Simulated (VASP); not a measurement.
Input of a VASP 6.6.1 run:

Contents of POSCAR:

```
HfB
1.0
    0.0000000000      2.3100000000      2.3100000000
    2.3100000000      0.0000000000      2.3100000000
    2.3100000000      2.3100000000      0.0000000000
Hf B
1 1
Cartesian
    2.2008039900      2.3405682300      2.4050103000
   -0.0563755500      0.0481796700      0.0295911000
```

File INCAR.step1:

```
SYSTEM = HfB
PREC = Accurate
ENCUT = 500
EDIFF = 1E-5
ISMEAR = 0
SIGMA = 0.05
LREAL = .FALSE.
LASPH = .TRUE.
NELM = 60
ALGO = Normal
ISIF = 2
LWAVE = .TRUE.
GGA = PE
```

Contents of INCAR.step2:

```
SYSTEM = HfB
PREC = Accurate
ENCUT = 500
EDIFF = 1E-6
ISMEAR = 0
SIGMA = 0.05
LREAL = .FALSE.
LASPH = .TRUE.
NELM = 60
ALGO = Normal
ISIF = 2
LWAVE = .FALSE.
LCHARG = .TRUE.
METAGGA = MBJ
LELF = .TRUE.
LVHAR = .TRUE.
ISTART = 1
```

Contents of KPOINTS:

```
Automatic mesh
0
G
  10 10 10
  0 0 0
```

Potentials or basis: VASP PAW PBE potentials, release 64 (Hf, B).

Launch:

```console
$ cat potpaw_PBE.64/Hf/POTCAR potpaw_PBE.64/B/POTCAR > POTCAR
$ cp INCAR.step1 INCAR
$ mpirun -np 1 vasp_std > vasp.out
$ cp INCAR.step2 INCAR
$ mpirun -np 1 vasp_std > vasp.out
```

**Question.** Estimate the band gap on the k mesh.

**Answer.** None (metal or under the smearing width).

 Spin-orbit coupling is left out, which matters for the levels of Hf.

Timing: the TB-mBJ single point behind this (2 atoms in its input) took 4.7 min (wall time) on one MPI rank of Intel Xeon Platinum 8175M (Skylake/Cascade Lake). The host was shared with other jobs.
